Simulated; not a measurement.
**Relaxing TlCl2**

Theory: DFT PBE, scalar-relativistic, plane waves, PAW. Cutoff 420 eV, Γ-centred k mesh, Gaussian smearing, no spin polarisation in the final step.

The start is a database structure of TlCl2, space group I4_1/a (No. 88).

```
Tl Cl
1.0
    -3.52174    3.52174    7.69246
     3.52174   -3.52174    7.69246
     3.52174    3.52174   -7.69246
Tl Cl
4 8
Direct
  0.25000 0.75000 0.50000
  0.50000 0.50000 0.00000
  0.75000 0.25000 0.50000
  0.00000 0.00000 0.00000
  0.82823 0.40479 0.90760
  0.15479 0.74720 0.07656
  0.67063 0.07823 0.92344
  0.49720 0.92063 0.09240
  0.25280 0.32937 0.40760
  0.07937 0.17177 0.57656
  0.59521 0.50280 0.42344
  0.92177 0.84521 0.59240
```

Steps on the 6×6×6 mesh (12 atoms). 4 of 7 steps are shown, and the free energy counts from the last. Trial steps that were taken back and renewals of the plane-wave basis can be among the rows.

| step | ΔF (meV/atom) | V (Å³/atom) | P (GPa) | largest force component (eV/Å) |
| --- | --- | --- | --- | --- |
| 1 | 8.4 | 31.80 | 1.37 | 0.115 |
| 2 | 1.3 | 33.53 | 0.07 | 0.055 |
| 3 | 0.5 | 34.09 | 0.02 | 0.007 |
| 7 | 0.0 | 34.36 | -0.01 | 0.001 |

A final relaxation ran on a 6×6×6 mesh. The relaxed crystal, I4_1/a (No. 88):

```
Tl Cl
1.0
    -3.58116    3.58116    8.03732
     3.58116   -3.58116    8.03732
     3.58116    3.58116   -8.03732
Tl Cl
4 8
Direct
  0.25000 0.75000 0.50000
  0.50000 0.50000 0.00000
  0.75000 0.25000 0.50000
  0.00000 0.00000 0.00000
  0.82603 0.41247 0.90487
  0.16247 0.75761 0.08645
  0.67116 0.07603 0.91355
  0.50761 0.92116 0.09513
  0.24239 0.32884 0.40487
  0.07884 0.17397 0.58645
  0.58753 0.49239 0.41355
  0.92397 0.83753 0.59513
```

```json
{
 "Volume per atom": "34.36 Å³",
 "Density": "4.43 g/cm³",
 "Energy over the elements": "-0.861 eV/atom",
 "Gap on the 6×6×6 mesh": "2.22 eV"
}
```

Formation energies are uncorrected and refer to the elements' standard structures at the same level (Cl₂ as a molecule).

The final run used a 6×6×6 mesh on its 12-atom cell and 0.02 eV smearing. Spin–orbit coupling is left out.

A structure relaxed within its symmetry needn't be a true minimum.

Cost: 3 runs of about 11 core-minutes in all, on Arm Neoverse V1 (shared hosts).